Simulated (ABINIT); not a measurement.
Crystal: Sn2Pt.

```
Pt Sn
1.0
     0.00000    3.21250    3.21250
     3.21250    0.00000    3.21250
     3.21250    3.21250    0.00000
Pt Sn
1 2
Cartesian
  0.0000 0.0000 0.0000
  4.8187 4.8187 4.8187
  1.6062 1.6062 1.6062
```

Base run:

```yaml
Program: ABINIT 10.8.3 (patched build)
Functional: PBEsol
Potentials_or_basis: JTH PAW PBE v2.0
Cutoff: 707 eV
k_mesh: 7 × 7 × 7
Occupations: fermi-dirac, width 0.05 eV
Spin: no spin polarisation
```

Its results: band gap on the k mesh none (metal or under the smearing width); pressure 1.3 GPa.

Task: After a change of settings the same cell gave: band gap on the k mesh none (metal or under the smearing width); pressure -1.3 GPa. Which change was it?
A. functional from PBEsol to AM05
B. potentials or basis from JTH PAW PBE v2.0 to PseudoDojo NC SR PBEsol v0.4.1 standard; cutoff from 707 eV to 1143 eV; valence electrons from 38 to 46
C. functional from PBEsol to LDA
D. functional from PBEsol to r2SCAN

Result: C.

LDA binds more tightly than PBEsol, so the same cell stands under less pressure.

Caveats: the PAW data sets were made with another functional, which shifts forces and pressure a little.

Runs at the PBE level aren't shown here.

Cost: 11 timed runs behind this (inputs of 3 atoms) took 79 s to 3.8 min of wall time each (median 1.9 min), on one thread of Arm Neoverse V1 or Arm Neoverse V2. Among them: LDA single point, 79 s; r2SCAN single point, 3.8 min. Launch command: `abinit run.abi > log 2>&1`. This isn't a like-for-like benchmark. The hosts were shared with other jobs, which can slow a run.
